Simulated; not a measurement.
The following input was run with an electronic-structure code.

```yaml
crystal:
  lattice:
    - [0.0, 3.7998500818, 3.7998500818]
    - [3.7998500818, 0.0, 3.7998500818]
    - [3.7998500818, 3.7998500818, 0.0]
  atoms:
    - { symbol: "Y", position: [0.0, 0.0, 0.0] }
    - { symbol: Sn, position: [0.5, 0.5, 0.5] }
    - { symbol: Sn, position: [0.25, 0.25, 0.25] }
    - { symbol: Sn, position: [0.75, 0.75, 0.75] }
basis:
  ecutwfc: 420
kpoints:
  mp_grid: { grid: [10, 10, 10] }
hamiltonian:
  xc: pbesol
scf:
  occupations: { method: gaussian, width: 0.1 }
output:
  forces: true
  stress: true
  eigenvalues: true
```

Command:
```bash
dft run input.yaml --threads 1 --pin off --max-ram 1331MiB --backend cpu --events-out ev --progress --plain --runs-dir out
```

Theory: DFT PBEsol, scalar-relativistic, plane waves, PAW.

From the run's log, abridged (iterations and final results):

```
SCF iter   1: F=—  HF=-21645.321242 eV  |F-HF|=—  |Δ(HF+E_count)|=         —  Δρ=4.50e-3  dr2=3.65e-2  ethr=1.77e-3  ⟨swp⟩=6.2  Hψ=6219  notcnv=0
SCF iter   2: F=—  HF=-21645.314520 eV  |F-HF|=—  |Δ(HF+E_count)|=   6.72e-3  Δρ=2.30e-3  dr2=1.10e-2  ethr=6.88e-5  ⟨swp⟩=1.3  Hψ=1900  notcnv=0
SCF iter   3: F=—  HF=-21645.311649 eV  |F-HF|=—  |Δ(HF+E_count)|=   2.87e-3  Δρ=2.67e-4  dr2=1.42e-4  ethr=2.07e-5  ⟨swp⟩=2.0  Hψ=1729  notcnv=0
SCF iter   4: F=—  HF=-21645.311634 eV  |F-HF|=—  |Δ(HF+E_count)|=   1.52e-5  Δρ=7.34e-5  dr2=5.95e-6  ethr=2.69e-7  ⟨swp⟩=2.1  Hψ=1898  notcnv=0
SCF iter   5: F=—  HF=-21645.311630 eV  |F-HF|=—  |Δ(HF+E_count)|=   3.55e-6  Δρ=1.68e-5  dr2=3.46e-7  ethr=1.12e-8  ⟨swp⟩=2.0  Hψ=2731  notcnv=0
SCF iter   6: F=-21645.311630 eV  HF=-21645.311630 eV  |F-HF|=2.15e-8  |Δ(HF+E_count)|=   6.38e-9  Δρ=4.13e-6  dr2=1.83e-8  ethr=1.89e-10  ⟨swp⟩=9.0  Hψ=6898  notcnv=0
SCF 1 converged in 6 iterations: F = -21645.311630 eV  dr2 = 1.83e-8
SCF converged after 6 iterations
Free energy (F): -21645.311630 eV
Harris-Foulkes:  -21645.311630 eV  (|F-HF|=2.15e-8)
Internal energy: -21645.296610 eV  (E = F + TS)
E sigma→0 (E₀):  -21645.304120 eV
Entropy (-TS):   -0.015021 eV (-3.755 meV/atom)
Fermi energy:    10.969904 eV
--- Per-component energies (eV) ---
  E_band       = -343.959143
  E_kinetic    = 865.061849
  E_local      = -3092.325083  (includes V_loc(G=0)·N_el)
  E_nonlocal   = -40.906477
  E_hartree    = 1763.991024
  E_xc         = -1310.853201
  E_vxc        = -490.423899  (∫ρ·V_xc dr)
  E_paw        = -14965.331072  (= ΣΔE_a)
  E_vpaw       = -1113.352506  (= ΣTr[D̂ρ^β])
  E_aug_tail   = 0.000002  (compensation charges beyond the density's cutoff)
  E_ewald      = -4865.936944
  E_core_change = 1.003292  (= ΣΔE_core)
  E_smearing   = -0.015021  (= −TS)
--- Forces (eV/Å), atoms counted from 1 ---
  atom   1  Y      0.00000000     0.00000000     0.00000000
  atom   2  Sn     0.00000000     0.00000000     0.00000000
  atom   3  Sn     0.00000000     0.00000000     0.00000000
  atom   4  Sn     0.00000000     0.00000000     0.00000000
--- Stress (GPa, compression-positive) ---
       -1.580343       0.000000       0.000000
        0.000000      -1.580343       0.000000
        0.000000       0.000000      -1.580343
  P = ⅓ Tr σ = -1.5803 GPa (-15.803 kbar)
--- Band table (eV; the first three rows and the last of 47) ---
  k-point 0: bands = ["-32.3264", "-12.3531", "-12.3531", "-12.3531", "-10.4269", "-10.4269", "-10.4269", "-10.4176", "-10.4176", "-10.2180", "-10.2180", "-10.2172", "-10.2172", "-10.2172", "-10.1838", "-10.1838", "-10.1838", "-10.1595", "-10.1595", "0.5779", "5.7826", "7.2730", "8.4269", "8.4269", "8.4269", "9.9070", "9.9070", "9.9070", "11.6089", "11.6089", "12.9611", "12.9611"]
  k-point 1: bands = ["-32.3263", "-12.3531", "-12.3531", "-12.3531", "-10.4277", "-10.4277", "-10.4264", "-10.4162", "-10.4162", "-10.2205", "-10.2203", "-10.2203", "-10.2148", "-10.2148", "-10.1832", "-10.1832", "-10.1829", "-10.1609", "-10.1609", "0.6599", "5.5529", "6.9675", "8.3978", "8.3978", "8.5570", "9.8293", "9.8293", "10.5991", "11.8438", "11.8438", "12.4092", "12.8957"]
  k-point 2: bands = ["-32.3263", "-12.3530", "-12.3530", "-12.3529", "-10.4299", "-10.4299", "-10.4258", "-10.4124", "-10.4124", "-10.2224", "-10.2214", "-10.2214", "-10.2128", "-10.2128", "-10.1866", "-10.1815", "-10.1815", "-10.1651", "-10.1651", "0.9024", "4.9665", "6.4251", "8.2977", "8.2977", "9.1148", "9.7671", "9.7671", "11.5467", "11.9432", "12.2114", "12.2114", "12.8799"]
  k-point 46: bands = ["-32.3261", "-12.3522", "-12.3512", "-12.3509", "-10.4408", "-10.4324", "-10.4239", "-10.4070", "-10.3999", "-10.2254", "-10.2223", "-10.2186", "-10.2158", "-10.2123", "-10.1950", "-10.1905", "-10.1771", "-10.1736", "-10.1713", "3.2169", "3.3094", "3.6556", "6.5336", "8.6247", "9.7848", "10.4035", "11.4158", "11.5224", "12.7886", "13.2925", "13.5077", "13.8079"]
```

The run converged.

The PBEsol single point behind this (4 atoms in its input) took 18 s (wall time) on one thread (processor not recorded). The program was a development build.
